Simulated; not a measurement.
The system is CrClO.

```xyz
6
Lattice="3.1901 0.0000 0.0000 0.0000 3.8666 0.0000 0.0000 0.0000 7.9525" Properties=species:S:1:pos:R:3 pbc="T T T"
Cr    1.5950    1.9333    7.1092
Cr    0.0000    0.0000    0.8433
Cl    1.5950    0.0000    2.5335
Cl    0.0000    1.9333    5.4190
O     0.0000    1.9333    0.4150
O     1.5950    0.0000    7.5375
```

The cell is a database's computed one.

Base run:

```yaml
Program: an electronic-structure code
Functional: PBEsol
Potentials_or_basis: built-in PAW
Cutoff: "420 eV (not typed: the program's choice for these potentials)"
k_mesh: 8 × 7 × 4
Occupations: fermi-dirac, width 0.05 eV
Spin: collinear spin, ferromagnetic start
Starting_moments: "[3.0, 3.0, 0.0, 0.0, 0.0, 0.0] μB"
Hubbard_terms: Cr d U = 3 eV
```

Its results: band gap on the k mesh 1.46 eV, indirect (least direct gap 1.59 eV); pressure -0.3 GPa; net moment 6.00 μB per cell; site moments Cr +2.48; Cl -0.03; O -0.05 μB; largest force 0.075 eV/Å.

Q: The run is repeated on the same cell with these changes: hubbard terms from Cr d U = 3 eV to Cr d U = 8 eV. What comes out?

A: Band gap on the k mesh 2.04 eV, indirect (least direct gap 2.23 eV); pressure 3.9 GPa; net moment 6.00 μB per cell; site moments Cr +2.61; Cl -0.09; O -0.15 μB; largest force 0.354 eV/Å.

Caveats: the magnetic or orbital state may not be the lowest; this functional lacks dispersion, which binds the layers, so the pressure and a relaxed spacing across them are unreliable; only a ferromagnetic start was run, and an antiferromagnetic order may lie lower in energy; the PAW data sets come from PBE, with cores solved anew for the run's functional, which leaves a small shift of forces and pressure.

A k mesh can miss the band edges.

Timing: of two timed runs behind this (PBEsol+U band structure; inputs of 6 atoms), the shorter took 64 s of wall time and the longer 3.5 min, on 2 threads of Intel Xeon Platinum 8259CL (Skylake/Cascade Lake). Launch command: `dft run input.yaml --threads 2 --pin off --max-ram 5632MiB --backend cpu --events-out ev --progress --plain --runs-dir out`. The hosts were shared with other jobs. The program was a development build.
